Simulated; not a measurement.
**Stress against strain in Be**

```
CELL_PARAMETERS angstrom
3.74681 0.00000 0.00000
0.00000 3.74681 0.00000
0.00000 0.00000 2.28128
ATOMIC_POSITIONS crystal
Be 0.29741 0.29741 0.00000
Be 0.70259 0.70259 0.00000
Be 0.20259 0.79741 0.50000
Be 0.79741 0.20259 0.50000
```

Atoms are numbered in the order listed.

The cell is the one relaxed in the Materials Project (mp-1008501), not relaxed further here; entries there can be hypothetical.

The calculation used DFT, PBE, all-electron LAPW, scalar-relativistic.

The runs use a Γ-centred 9×9×14 k mesh, Fermi–Dirac smearing of 0.05 eV, basis error target 1 meV/atom, no spin polarisation.

The strain is applied along the Cartesian axes of the cell as listed (γ is the engineering shear, twice εxy = εyz = εzx). Fractional coordinates are held (clamped ions).

σ is the change of stress from the unstrained cell, whose pressure is -0.05 GPa (positive in compression); in σ tension is positive, so slopes are stress–strain coefficients at that pressure. In a metal the k mesh adds noise.

Only quantities that a quadratic follows smoothly over the whole series are listed; rougher ones are left out.

```
      γ  σxy (GPa)  σyz (GPa)
-0.0300      -3.75      -4.92
-0.0200      -2.58      -3.29
-0.0100      -1.33      -1.65
 0.0000       0.00       0.00
 0.0200       2.71       3.42
 0.0300       4.03       5.18
```

Fit the series and read off the stiffness at zero strain.

Least-squares fits y = p0 + p1 x + p2 x² to the rows give σxy (GPa): p1 = 131, p2 = 170; σyz (GPa): p1 = 168, p2 = 140.

One run, at γ = 0.0100, is withheld. Predict its row.

The fits give 1.31, 1.70; the run gave 1.36, 1.68.

Time and hardware: 7 timed runs behind this (inputs of 4 atoms) needed 5.8 to 23 s of wall time each (median 22 s), on one thread of Arm Neoverse V1 or Intel Xeon 6975P-C (Granite Rapids). Launch command: `dft run input.yaml --threads 1 --pin off --max-ram 6144MiB --backend cpu --events-out ev --progress --plain --runs-dir out`. The hosts were shared with other jobs. The program was a development build.
